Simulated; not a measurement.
## Bi2Te2Se: the effect of functional

Bi2Te2Se:

```
Bi Te Se
1.0
     2.16097    1.24764   10.58557
    -2.16097    1.24764   10.58557
     0.00000   -2.49527   10.58557
Bi Te Se
2 2 1
Direct
  0.39172 0.39172 0.39172
  0.60828 0.60828 0.60828
  0.78040 0.78040 0.78040
  0.21960 0.21960 0.21960
  0.00000 0.00000 0.00000
```

The cell is a database's computed one.

Alike in all runs:

- Program: an electronic-structure code
- Task: band structure
- Potentials or basis: all-electron LAPW, scalar-relativistic
- Basis error allowed: 0.002 eV/atom
- k mesh: 7 × 7 × 7
- Occupations: fermi-dirac, width 0.05 eV
- Spin: no spin polarisation

```csv
functional,cutoff,gap on the mesh (eV),pressure (GPa),largest force (eV/Å)
PBEsol,190 eV (chosen from the basis error),?,?,?
LDA,191 eV (chosen from the basis error),0.37,-2.6,0.13
r2SCAN,190 eV (chosen from the basis error),0.73,0.1,0.06
```

Question: What does the run with functional PBEsol give?

Answer: gap on the mesh 0.41 eV; pressure -1.4 GPa; largest force 0.05 eV/Å.

Caveats: spin-orbit coupling is left out, which as a rule narrows the gap of such compounds by several tenths of an eV.

Wall times with 5 atoms in the input: LDA band structure, 20 s; PBEsol band structure, 21 s; r2SCAN band structure, 26 s. They ran on 4 threads of Intel Xeon Platinum 8375C (Ice Lake). The times give a sense of scale, and aren't a controlled comparison. The hosts were shared, and the program was a development build.
